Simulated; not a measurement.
The system is LaNiC2.

```
CELL_PARAMETERS angstrom
3.99680 0.00000 0.00000
0.00000 2.26940 3.05973
0.00000 -2.26940 3.05973
ATOMIC_POSITIONS crystal
La 0.00000 0.00054 0.00054
Ni 0.50000 0.61158 0.61158
C 0.50000 0.15180 0.45108
C 0.50000 0.45108 0.15180
```

The cell is a database's computed one.

Base run:

- Program: an electronic-structure code
- Functional: PBEsol
- Potentials or basis: built-in PAW
- Cutoff: 420 eV
- Density cutoff: 1680 eV
- k mesh: 7 × 7 × 7
- Occupations: fermi-dirac, width 0.05 eV
- Spin: collinear spin, ferromagnetic start
- Starting moments: [0.0, 1.0, 0.0, 0.0] μB

Its results: band gap on the k mesh none (metal or under the smearing width); pressure -3.7 GPa; net moment 0.00 μB per cell; largest force 0.235 eV/Å.

Problem. The run is repeated on the same cell with these changes: hubbard terms from none to La f U = 8 eV, Ni d U = 1 eV; hubbard projectors from none to ortho-atomic (the default). What comes out?

Solution. Band gap on the k mesh none (metal or under the smearing width); pressure -1.2 GPa; net moment 0.00 μB per cell; largest force 0.075 eV/Å.

Caveats: the PAW data sets come from PBE, with cores solved anew for the run's functional, which leaves a small shift of forces and pressure; the magnetic or orbital state may not be the lowest (some runs); the U is typed as a test and isn't derived for this compound (some runs).

Not every run made on this cell is shown here.

Wall-clock times with 4 atoms in the input: PBEsol band structure, 11 s on 2 threads of AMD EPYC 9R45 (Zen 5); PBEsol+U band structure, 39 s on 2 threads of Arm Neoverse V2. The times give a sense of scale, and aren't a controlled comparison. The hosts were shared, so the times are rough. The program was a development build.
